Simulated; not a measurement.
## Calculated with an electronic-structure code: NaF, single run

The command:

```bash
dft run input.yaml --threads 1 --pin off --max-ram 2560MiB --backend cpu --events-out ev --progress --plain --runs-dir out
```

The input file (plane waves):

```yaml
crystal:
  lattice:
    - [0.0, 2.313616, 2.313616]
    - [2.313616, 0.0, 2.313616]
    - [2.313616, 2.313616, 0.0]
  atoms:
    - { symbol: Na, position: [0.0, 0.0, 0.0] }
    - { symbol: F, position: [0.5, 0.5, 0.5] }
  symmetry: { tolerance: 0.0003 }
kpoints:
  mp_grid: { grid: [7, 7, 7], shift: [0, 0, 0] }
magnetization:
  spin_polarized: false
scf:
  occupations: { method: fermi_dirac, width: 0.0893 }
  max_iter: 100
hamiltonian:
  pseudopotentials: { kind: paw }
  xc: pbe
basis:
  ecutwfc: 420
output:
  forces: true
  stress: true
  eigenvalues: true
total_charge: 0.5
```

Origin of the cell: a database entry, scaled a little.

Output (shortened):

```
SCF iter   1: F=—  HF=-2298.168528 eV  Δρ=8.32e-2  dr2=1.06e0
SCF iter   2: F=—  HF=-2297.862936 eV  Δρ=5.44e-2  dr2=3.20e-1
SCF iter   3: F=—  HF=-2297.616987 eV  Δρ=7.41e-3  dr2=8.89e-3
SCF iter   4: F=—  HF=-2297.615006 eV  Δρ=3.18e-3  dr2=2.07e-3
SCF iter   5: F=—  HF=-2297.614624 eV  Δρ=1.06e-3  dr2=2.08e-4
SCF iter   6: F=—  HF=-2297.614706 eV  Δρ=2.18e-4  dr2=6.71e-6
SCF iter   7: F=—  HF=-2297.614471 eV  Δρ=1.80e-5  dr2=3.41e-8
SCF iter   8: F=-2297.614471 eV  HF=-2297.614471 eV  Δρ=1.10e-6  dr2=1.75e-10
SCF 1 converged in 8 iterations: F = -2297.614471 eV  dr2 = 1.75e-10
SCF converged after 8 iterations
Free energy (F): -2297.614471 eV
Harris-Foulkes:  -2297.614471 eV  (|F-HF|=6.50e-11)
Internal energy: -2297.503796 eV  (E = F + TS)
E sigma→0 (E₀):  -2297.559134 eV
Entropy (-TS):   -0.110675 eV (-55.338 meV/atom)
[… 15 lines left out …]
  E_deformation_potential = 6.495079  (in the stress; not in F)
  Σ components = -2297.614471   (vs F -2297.614471, Δ=0.00e0)
--- Forces (eV/Å), atoms counted from 1 ---
  atom   1  Na    -0.000000     0.000000     0.000000
  atom   2  F      0.000000    -0.000000    -0.000000
  max |Σ_I F_I| component: 0.0 eV/Å
--- Stress (GPa, compression-positive) ---
       21.075325      -0.000000       0.000000
       -0.000000      21.075325      -0.000000
        0.000000      -0.000000      21.075325
  P = ⅓ Tr σ = 21.0753 GPa (210.753 kbar)
```

Question: What is wrong with this input?

Answer: It holds a charge that the system can't hold: `total_charge` typed as 0.5. The calculation finished and met its thresholds. Its numbers aren't properties of the system.

The run took 0.78 s on 1 thread of Arm Neoverse V1, with other jobs on the host, peak memory 0.25 GiB, from the program's own first density.
